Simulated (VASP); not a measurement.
The system is BPO4.

```
CELL_PARAMETERS angstrom
-2.16600 2.16600 3.32000
2.16600 -2.16600 3.32000
2.16600 2.16600 -3.32000
ATOMIC_POSITIONS crystal
P 0.00000 0.00000 0.00000
O 0.00700 0.60900 0.87800
O 0.87100 0.99300 0.60200
O 0.73100 0.12900 0.12200
O 0.39100 0.26900 0.39800
B 0.75000 0.25000 0.50000
```

```yaml
Program: VASP 6.6.1
Task: relaxation of cell and atoms
Functional: PBE
Potentials_or_basis: VASP PAW PBE potentials, release 54 (P, O, B)
Cutoff: 580 eV
k_mesh: 9 × 9 × 9
Occupations: fermi-dirac, width 0.05 eV
Spin: no spin polarisation
```

At the start: pressure 7.4 GPa; volume 10.38 Å³/atom.

Where does the relaxation end?

Over 16 steps the energy falls by 20.8 meV/atom and the volume is 10.98 Å³/atom (+5.8 %); space group I-4 (No. 82, to 0.05 Å).

Step by step:
```csv
step,energy change (eV),largest force (eV/Å),pressure (GPa),volume (Å³)
1,0.0000,1.4291,7.39,62.30
2,0.1559,2.4970,-4.05,66.72
3,-0.1065,0.3448,2.09,63.92
4,-0.1065,0.3202,2.22,63.88
5,-0.1021,0.5143,-3.07,65.34
6,-0.1138,0.1830,-0.20,64.52
7,-0.1180,0.1193,-0.01,64.64
8,-0.1205,0.0735,0.23,64.83
9,-0.1205,0.0760,0.25,64.85
10,-0.1217,0.0834,0.22,65.05
11,-0.1222,0.1612,0.18,65.26
12,-0.1226,0.1438,0.13,65.32
13,-0.1236,0.0928,-0.07,65.52
14,-0.1245,0.0432,-0.44,65.90
15,-0.1248,0.0266,-0.24,65.90
16,-0.1249,0.0141,0.01,65.90
```

Final structure:
```
CELL_PARAMETERS angstrom
-2.21369 2.21369 3.36208
2.21369 -2.21369 3.36208
2.21369 2.21369 -3.36208
ATOMIC_POSITIONS crystal
P 0.00000 0.00000 0.00000
O 0.00502 0.61460 0.87362
O 0.86860 0.99498 0.60958
O 0.74098 0.13140 0.12638
O 0.38540 0.25902 0.39042
B 0.75000 0.25000 0.50000
```

Cost: the PBE cell relaxation behind this (6 atoms in its input) took 20 min of wall time on one MPI rank of AMD EPYC 9R45 (Zen 5). Launch command: `mpirun -np 1 vasp_std > vasp.out`. The host was shared with other jobs, which can slow a run.
